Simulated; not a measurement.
# CuO (Tenorite) (C2/c): further runs

One crystal, CuO (Tenorite), is run at these levels: PBE; tasks: single point.

Program: an electronic-structure code. These are calculated values, not measurements. Logs are shortened: lines on timing, memory, paths and dates and some standing lists are left out, and cuts for length are marked.

## (1) The crystal as given

Symmetry: C2/c, No. 15, monoclinic system. Conventional cell: a = 4.684 Å, b = 3.423 Å, c = 5.129 Å, α = 90.00°, β = 99.54°, γ = 90.00°. Around Cu (site symmetry -1) lie 4 O at 1.95 to 1.96 Å. O (site symmetry 2) is surrounded by 4 Cu at 1.95 to 1.96 Å.

## (2) Single point, PBE, 9.53 Å³/atom (volume scaled by 0.94)

input.yaml reads:

```yaml
crystal:
  lattice:
    - [2.2940437287, -1.6763657078, 0.0]
    - [2.2940437287, 1.6763657078, 0.0]
    - [-0.8326750593, 0.0, 4.9546185987]
  atoms:
    - { symbol: Cu, position: [0.5, 0.0, 0.5] }
    - { symbol: Cu, position: [0.0, 0.5, 0.0] }
    - { symbol: O, position: [0.4184, 0.5816, 0.75] }
    - { symbol: O, position: [0.5816, 0.4184, 0.25] }
kpoints:
  mp_grid: { grid: [10, 10, 5] }
scf:
  occupations: { method: fermi_dirac, width: 0.05 }
hamiltonian:
  xc: pbe
  pseudopotentials: { kind: all_electron, lapw: { basis_error: 0.001 } }
output:
  forces: true
  stress: true
  eigenvalues: true
```

Potentials or basis: all-electron LAPW, scalar-relativistic.

Run with:

```console
dft run input.yaml --threads 2 --pin off --max-ram 6144MiB --backend cpu --events-out ev --progress --plain --runs-dir out
```

Standard output:

```text
Warning: RAYON_NUM_THREADS=2 ignored (pool sized by the plan → 2); use --threads N
LAPW: plane waves up to 10.979 Å⁻¹, error target 1.0e-3 eV per atom; small_component_spin mean_spin; O in spheres of 0.856 Å, 8 of its electrons in bands, Dirac shells []; Cu in spheres of 1.055 Å, 19 of its electrons in bands, Dirac shells [] (how accurate: hamiltonian.pseudopotentials.lapw.basis_error, Limitations)
Engine: dft, aarch64-unknown-linux-gnu
Pseudopotentials: kind: all_electron
Pseudopotential: Cu, LAPW, valence charge 19, lapw/all_electron/scalar/gaussian/Cu, Koelling and Harmon's equation, gaussian nucleus
Pseudopotential: O, LAPW, valence charge 8, lapw/all_electron/scalar/gaussian/O, Koelling and Harmon's equation, gaussian nucleus
Functional definition: PBE
  parameter kappa = 0.804
  parameter beta = 0.06672455060314922
  exchange = pbe_x(kappa = kappa, mu = beta*pi^2/3)
  correlation = pbe_c(beta = beta)
Crystal: 4 atoms, lattice volume = 38.108 Å³
Basis set: ecut = 459.2147278641479 eV, 847 PW (Γ), exchange–correlation at level 2
Bands: 33, of which v1, the nominal top of the filled ones, is band 27 counted from 1 (26 counted from 0)
Symmetry: 4 space group operations
Space group: C2/c (ITA 15), of the structure as read, at distance tolerance 3.4e-5 Å
k-points: 141 of 500
Non-local potential: Cu, projectors of the file, none
Non-local potential: O, projectors of the file, none
Initial density: superposition of atomic densities (chi_scale 0.1, normalization cell, long waves kept (reshape's long-wave potential 0.00 eV rms))
Initial wavefunctions: plane waves of lowest kinetic energy (no species holds an atomic orbital)
Functional: x = pbe(κ = 0.804, μ = 0.2195149727645171), c = pbe(β = 0.06672455060314922)
iter 1 solved again at ethr=2.16e-2 eV; its pass at ethr=1.00e-1 eV (dr2=1.16e1 eV) is discarded
SCF iter   1: F=—  HF=-94168.364292 eV  |F-HF|=—  |Δ(HF+E_count)|=         —  Δρ=1.70e-1  dr2=1.16e1  ethr=2.16e-2  ⟨swp⟩=2.0  Hψ=30166  notcnv=0
preconditioner: auto → Kerker (q_TF=auto, 2.891 Å⁻¹)  [metal: Δε(μ)=0.004 eV  Ē_g=12.490 eV  σ=0.050 eV  W_gap=0.02  n_scr=20 (ndim 8)  ℏωp=35.1 eV  f_vac=0.000  D(μ)=3.86/eV (n_scr^D=46)]
SCF iter   2: F=—  HF=-94168.073435 eV  |F-HF|=—  |Δ(HF+E_count)|=   2.91e-1  Δρ=8.40e-2  dr2=2.11e0  ethr=2.16e-2  ⟨swp⟩=2.9  Hψ=14246  notcnv=0
SCF iter   3: F=—  HF=-94162.478487 eV  |F-HF|=—  |Δ(HF+E_count)|=    5.59e0  Δρ=3.97e-2  dr2=7.59e-1  ethr=3.90e-3  ⟨swp⟩=3.0  Hψ=15455  notcnv=0
SCF iter   4: F=—  HF=-94162.328931 eV  |F-HF|=—  |Δ(HF+E_count)|=         —  Δρ=1.75e-2  dr2=1.53e-1  ethr=1.41e-3  ⟨swp⟩=2.0  Hψ=14175  notcnv=0
the basis was enlarged: its passes take 799.7 KiB over the memory plan, 2 of 2 planned eigensolver slots
iter 5 solved again at ethr=1.27e-5 eV; its pass at ethr=2.83e-4 eV (dr2=6.87e-3 eV) is discarded
SCF iter   5: F=—  HF=-94162.311091 eV  |F-HF|=—  |Δ(HF+E_count)|=   1.78e-2  Δρ=4.64e-3  dr2=6.86e-3  ethr=1.27e-5  ⟨swp⟩=2.0  Hψ=23762  notcnv=0
SCF iter   6: F=—  HF=-94162.311164 eV  |F-HF|=—  |Δ(HF+E_count)|=   7.32e-5  Δρ=1.49e-3  dr2=5.23e-4  ethr=1.27e-5  ⟨swp⟩=2.0  Hψ=13478  notcnv=0
SCF iter   7: F=—  HF=-94162.311250 eV  |F-HF|=—  |Δ(HF+E_count)|=   8.56e-5  Δρ=5.09e-4  dr2=1.27e-4  ethr=9.69e-7  ⟨swp⟩=2.0  Hψ=13478  notcnv=0
SCF iter   8: F=—  HF=-94162.311253 eV  |F-HF|=—  |Δ(HF+E_count)|=   3.32e-6  Δρ=1.42e-4  dr2=8.08e-6  ethr=2.35e-7  ⟨swp⟩=2.0  Hψ=13480  notcnv=0
SCF iter   9: F=—  HF=-94162.311257 eV  |F-HF|=—  |Δ(HF+E_count)|=   4.07e-6  Δρ=8.07e-5  dr2=2.87e-6  ethr=1.50e-8  ⟨swp⟩=3.0  Hψ=14220  notcnv=0
SCF iter  10: F=—  HF=-94162.311257 eV  |F-HF|=—  |Δ(HF+E_count)|=   6.65e-7  Δρ=1.91e-5  dr2=1.60e-7  ethr=5.32e-9  ⟨swp⟩=2.0  Hψ=13478  notcnv=0
SCF iter  11: F=—  HF=-94162.311257 eV  |F-HF|=—  |Δ(HF+E_count)|=   1.49e-7  Δρ=1.85e-5  dr2=1.18e-7  ethr=2.96e-10  ⟨swp⟩=3.0  Hψ=14448  notcnv=0
SCF iter  12: F=-94162.311257 eV  HF=-94162.311257 eV  |F-HF|=5.08e-9  |Δ(HF+E_count)|=   1.89e-7  Δρ=3.15e-6  dr2=3.65e-9  ethr=2.19e-10  ⟨swp⟩=2.3  Hψ=13534  notcnv=0
SCF 1 converged in 12 iterations: F = -94162.311257 eV  dr2 = 3.65e-9
SCF converged after 12 iterations
Free energy (F): -94162.311257 eV
Harris-Foulkes:  -94162.311257 eV  (|F-HF|=5.08e-9)
Internal energy: -94162.292833 eV  (E = F + TS)
E sigma→0 (E₀):  -94162.302045 eV
Entropy (-TS):   -0.018424 eV (-4.606 meV/atom)
Fermi energy:    13.492951 eV
--- Per-component energies (eV) ---
  E_band       = -2781.057234
  E_kinetic    = 95716.687722
  E_xc         = -4146.354253
  E_electrostatic = -185732.626302  (all electrons and nuclei)
  E_smearing   = -0.018424  (= −TS)
  E_closure    = 0.000000  (closes the sum)
  E_atoms      = -94142.871920  (free atoms, spherical and without spin; not in F)
  Σ components = -94162.311257   (vs F -94162.311257, Δ=0.00e0)
  Basis errors (estimates in eV, not in F): energy 4.3e-4 per atom: plane waves 4.0e-4 (2.3e-4 summed), levels above the bands 5.5e-112, relativity 9.0e-8, radial functions 3.4e-5, core shells 1.2e-8; eigenvalues (radial functions only) 1.1e-5; not estimated: angular momenta, meshes, grids; target (lapw.basis_error) 1.0e-3; muffin-tin radii O 0.856 Å, Cu 1.055 Å
--- Forces (eV/Å), atoms counted from 1 ---
  atom   1  Cu     0.00000000    -0.00000000     0.00000000
  atom   2  Cu     0.00000000     0.00000000    -0.00000000
  atom   3  O      0.00000000    -0.04511110     0.00000000
  atom   4  O      0.00000000     0.04511110     0.00000000
  max |Σ_I F_I| component: 3.16e-30 eV/Å
--- Stress (GPa, compression-positive) ---
       19.448085       0.000000      -2.932197
        0.000000      17.369617       0.000000
       -2.932197       0.000000      20.406621
  P = ⅓ Tr σ = 19.0748 GPa (190.748 kbar)
--- Band table (eV; the first three rows and the last of 141) ---
  k-point 0: bands = ["-493.3832", "-493.3832", "-99.3308", "-99.3298", "-56.8551", "-56.8548", "-56.8255", "-56.8139", "-56.4482", "-56.4475", "-7.1168", "-5.6031", "4.6196", "7.4025", "7.8176", "9.8281", "10.0127", "10.0396", "10.0820", "10.2145", "10.4975", "10.6054", "10.8610", "11.0537", "11.1174", "11.6822", "13.6970", "14.4924", "15.3962", "19.5283", "21.9786", "27.0748", "29.5137"]
  k-point 1: bands = ["-493.3832", "-493.3832", "-99.3307", "-99.3299", "-56.8551", "-56.8548", "-56.8244", "-56.8150", "-56.4481", "-56.4476", "-6.9967", "-5.7806", "5.0342", "7.4914", "7.8537", "9.1901", "9.4597", "9.5105", "10.2237", "10.4140", "10.7124", "10.7497", "10.9672", "11.1833", "11.3799", "11.5625", "13.6527", "14.3215", "15.9291", "19.0598", "22.7475", "27.1062", "28.9194"]
  k-point 2: bands = ["-493.3832", "-493.3832", "-99.3304", "-99.3301", "-56.8549", "-56.8548", "-56.8216", "-56.8180", "-56.4480", "-56.4478", "-6.6632", "-6.2036", "6.1437", "7.6254", "7.7161", "7.9200", "9.0410", "9.1005", "10.3895", "10.4893", "10.8034", "10.9009", "10.9452", "11.2016", "11.6645", "11.7904", "13.6163", "13.9148", "17.0350", "18.1412", "24.4242", "26.3540", "27.9662"]
  k-point 140: bands = ["-493.3832", "-493.3832", "-99.3284", "-99.3283", "-56.8727", "-56.8710", "-56.8202", "-56.8178", "-56.4595", "-56.4583", "-5.5294", "-5.4183", "6.0237", "6.5741", "7.2742", "7.3941", "7.8077", "8.2082", "10.3294", "10.6581", "11.0313", "11.0557", "11.5605", "11.5814", "12.0075", "12.1243", "12.7822", "13.4683", "17.9863", "19.2365", "22.4237", "23.2191", "26.5307"]
```

Run time: 58 s. Hardware: 2 threads of Arm Neoverse V1, shared host; peak memory 0.95 GiB.

Results:

* Free energy: -94162.3113 eV
* Pressure: 19.1 GPa
* Largest force: 0.045 eV/Å
* Band gap on the k mesh: none (metal or under the smearing width)

Caveat: the run has no spin polarisation; semilocal functionals often make such compounds metallic where correlation or magnetic order opens a gap, which also shifts bond lengths.

## (3) Single point, PBE, 9.73 Å³/atom (volume scaled by 0.96)

Changes to input.yaml since step 2:

```diff
@@ -2,5 +2,5 @@
   lattice:
-    - [2.2940437287, -1.6763657078, 0.0]
-    - [2.2940437287, 1.6763657078, 0.0]
-    - [-0.8326750593, 0.0, 4.9546185987]
+    - [2.3101994985, -1.6881714891, 0.0]
+    - [2.3101994985, 1.6881714891, 0.0]
+    - [-0.8385391614, 0.0, 4.9895114286]
   atoms:
```

Potentials or basis: all-electron LAPW, scalar-relativistic.

Run with:

```console
dft run input.yaml --threads 2 --pin off --max-ram 6144MiB --backend cpu --events-out ev --progress --plain --runs-dir out
```

It took 58 s on 2 threads of Arm Neoverse V1, shared host; peak memory 0.95 GiB.

Results (log left out):

- Free energy: -94162.3950 eV
- Pressure: 14.1 GPa
- Largest force: 0.123 eV/Å
- Band gap on the k mesh: none (metal or under the smearing width)

Caveat: the run has no spin polarisation; semilocal functionals often make such compounds metallic where correlation or magnetic order opens a gap, which also shifts bond lengths.

## (4) Single point, PBE, 9.93 Å³/atom (volume scaled by 0.98)

Changes to input.yaml since step 3:

```diff
@@ -2,5 +2,5 @@
   lattice:
-    - [2.3101994985, -1.6881714891, 0.0]
-    - [2.3101994985, 1.6881714891, 0.0]
-    - [-0.8385391614, 0.0, 4.9895114286]
+    - [2.3261324123, -1.699814419, 0.0]
+    - [2.3261324123, 1.699814419, 0.0]
+    - [-0.8443223728, 0.0, 5.0239229397]
   atoms:
```

Run with:

```console
dft run input.yaml --threads 2 --pin off --max-ram 6144MiB --backend cpu --events-out ev --progress --plain --runs-dir out
```

Wall time 57 s (2 threads of Arm Neoverse V1, shared host); peak memory 0.95 GiB.

The run converged. Its results:

- Free energy: -94162.4550 eV
- Pressure: 9.7 GPa
- Largest force: 0.194 eV/Å
- Band gap on the k mesh: none (metal or under the smearing width)

Caveat: the run has no spin polarisation; semilocal functionals often make such compounds metallic where correlation or magnetic order opens a gap, which also shifts bond lengths.

## (5) Single point, PBE, 10.13 Å³/atom

Changes to input.yaml since step 4:

```diff
@@ -2,5 +2,5 @@
   lattice:
-    - [2.3261324123, -1.699814419, 0.0]
-    - [2.3261324123, 1.699814419, 0.0]
-    - [-0.8443223728, 0.0, 5.0239229397]
+    - [2.34185, -1.7113, 0.0]
+    - [2.34185, 1.7113, 0.0]
+    - [-0.8500274268, 0.0, 5.0578693947]
   atoms:
```

Run with:

```console
dft run input.yaml --threads 2 --pin off --max-ram 6144MiB --backend cpu --events-out ev --progress --plain --runs-dir out
```

Wall time 58 s (2 threads of Arm Neoverse V1, shared host); peak memory 0.95 GiB.

It converged, with:

```yaml
Free_energy: -94162.4937 eV
Pressure: 5.7 GPa
Largest_force: 0.259 eV/Å
Band_gap_on_the_k_mesh: none (metal or under the smearing width)
```

Caveat: the run has no spin polarisation; semilocal functionals often make such compounds metallic where correlation or magnetic order opens a gap, which also shifts bond lengths.

## (6) Single point, PBE, 10.34 Å³/atom (volume scaled by 1.02)

Changes to input.yaml since step 5:

```diff
@@ -2,5 +2,5 @@
   lattice:
-    - [2.34185, -1.7113, 0.0]
-    - [2.34185, 1.7113, 0.0]
-    - [-0.8500274268, 0.0, 5.0578693947]
+    - [2.3573593924, -1.7226334429, 0.0]
+    - [2.3573593924, 1.7226334429, 0.0]
+    - [-0.8556569116, 0.0, 5.0913661947]
   atoms:
```

Potentials or basis: all-electron LAPW, scalar-relativistic.

Run with:

```console
dft run input.yaml --threads 2 --pin off --max-ram 6144MiB --backend cpu --events-out ev --progress --plain --runs-dir out
```

Wall time 55 s (2 threads of Arm Neoverse V1, shared host); peak memory 0.95 GiB.

Results (log left out):

* Free energy: -94162.5133 eV
* Pressure: 2.1 GPa
* Largest force: 0.319 eV/Å
* Band gap on the k mesh: none (metal or under the smearing width)

Caveat: the run has no spin polarisation; semilocal functionals often make such compounds metallic where correlation or magnetic order opens a gap, which also shifts bond lengths.

## (7) Single point, PBE, 10.54 Å³/atom (volume scaled by 1.04)

Changes to input.yaml since step 6:

```diff
@@ -2,5 +2,5 @@
   lattice:
-    - [2.3573593924, -1.7226334429, 0.0]
-    - [2.3573593924, 1.7226334429, 0.0]
-    - [-0.8556569116, 0.0, 5.0913661947]
+    - [2.3726673498, -1.7338196878, 0.0]
+    - [2.3726673498, 1.7338196878, 0.0]
+    - [-0.861213281, 0.0, 5.1244279405]
   atoms:
```

Run with:

```console
dft run input.yaml --threads 2 --pin off --max-ram 6144MiB --backend cpu --events-out ev --progress --plain --runs-dir out
```

Wall time 55 s (2 threads of Arm Neoverse V1, shared host); peak memory 0.95 GiB.

Results (log left out):

| Item | Value |
| --- | --- |
| Free energy | -94162.5159 eV |
| Pressure | -1.0 GPa |
| Largest force | 0.374 eV/Å |
| Band gap on the k mesh | none (metal or under the smearing width) |

Caveat: the run has no spin polarisation; semilocal functionals often make such compounds metallic where correlation or magnetic order opens a gap, which also shifts bond lengths.

## (8) Single point, PBE, 10.74 Å³/atom (volume scaled by 1.06)

Changes to input.yaml since step 7:

```diff
@@ -2,5 +2,5 @@
   lattice:
-    - [2.3726673498, -1.7338196878, 0.0]
-    - [2.3726673498, 1.7338196878, 0.0]
-    - [-0.861213281, 0.0, 5.1244279405]
+    - [2.3877802882, -1.744863423, 0.0]
+    - [2.3877802882, 1.744863423, 0.0]
+    - [-0.8666988638, 0.0, 5.157068489]
   atoms:
```

Run with:

```console
dft run input.yaml --threads 2 --pin off --max-ram 6144MiB --backend cpu --events-out ev --progress --plain --runs-dir out
```

Wall time 61 s (2 threads of Arm Neoverse V1, shared host); peak memory 0.95 GiB.

Results (log left out):

```yaml
Free_energy: -94162.5033 eV
Pressure: -3.9 GPa
Largest_force: 0.424 eV/Å
Band_gap_on_the_k_mesh: none (metal or under the smearing width)
```

Caveat: the run has no spin polarisation; semilocal functionals often make such compounds metallic where correlation or magnetic order opens a gap, which also shifts bond lengths.
